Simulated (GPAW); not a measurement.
**CaHg in GPAW: convergence with convergence criteria**

Input of the first run (convergence criteria density=0.001 energy=0.01 eigenstates=0.0001); the others differ in this setting and in those tied to it:

File run.py:

```python
from ase.dft.bandgap import bandgap
from ase.io import read, write
from ase.units import GPa
from gpaw import GPAW, PW

atoms = read('CaHg.xyz')

calc = GPAW(mode=PW(600),
            xc='MGGA_X_R2SCAN+MGGA_C_R2SCAN',
            kpts={'size': (7, 7, 7), 'gamma': True},
            occupations={'name': 'fermi-dirac', 'width': 0.05},
            nbands=20,
            convergence={'density': 0.001, 'energy': 0.01, 'eigenstates': 0.0001},
            maxiter=100,
            txt='gpaw.txt')
atoms.calc = calc
energy = atoms.get_potential_energy()
forces = atoms.get_forces()
stress = atoms.get_stress()
calc.write('gs.gpw')
write('result.traj', atoms)
print(f'Energy: {energy:.6f} eV')
print('Forces (eV/A):')
print(forces.round(4))
print('Stress (GPa):', (stress / GPa).round(3))
print('Fermi level:', round(calc.get_fermi_level(), 4), 'eV')
print(f'Gap: {bandgap(calc)[0]:.4f} eV, direct: {bandgap(calc, direct=True)[0]:.4f} eV')
```

File CaHg.xyz:

```xyz
2
Lattice="3.7546546800 0.0000000000 0.0000000000 0.0000000000 3.7546546800 0.0000000000 0.0000000000 0.0000000000 3.7546546800" Properties=species:S:1:pos:R:3 pbc="T T T"
Hg     1.8773273400      1.8773273400      1.8773273400
Ca     0.0000000000      0.0000000000      0.0000000000
```

Potentials or basis: GPAW PAW data sets (gpaw-data 1.2.1), pw.

Run with:

```console
$ OMP_NUM_THREADS=1 python run.py
```

The cell comes from a database or a generator and needn't be the stable form of this composition.

Hardware: 1 thread of Arm Neoverse V1, with other jobs on the host.

```
                        convergence criteria  energy less the tightest run, at zero smearing (meV/atom)  SCF cycles  CPU time (s)  peak memory (GiB)
density=0.001 energy=0.01 eigenstates=0.0001                                                       0.00          10            49               0.31
                                     default                                                       0.00          12            61               0.31
                  density=1e-05 energy=1e-05                                                       0.00          13            61               0.31
                 density=1e-05 forces=0.0001                                                       0.00          14            66               0.31
density=1e-06 energy=1e-06 eigenstates=1e-10                                                       0.00          15            73               0.31
```

Against the tightest run, the energy stays within 1 meV/atom from density=0.001 energy=0.01 eigenstates=0.0001 on. The tightest run that finished is the yardstick and may itself not be fully converged.

Caveat, for the tightest run too: the PAW data sets were made with another functional, which shifts forces and pressure a little. The run has no spin-orbit coupling, so splittings on Hg are missing.
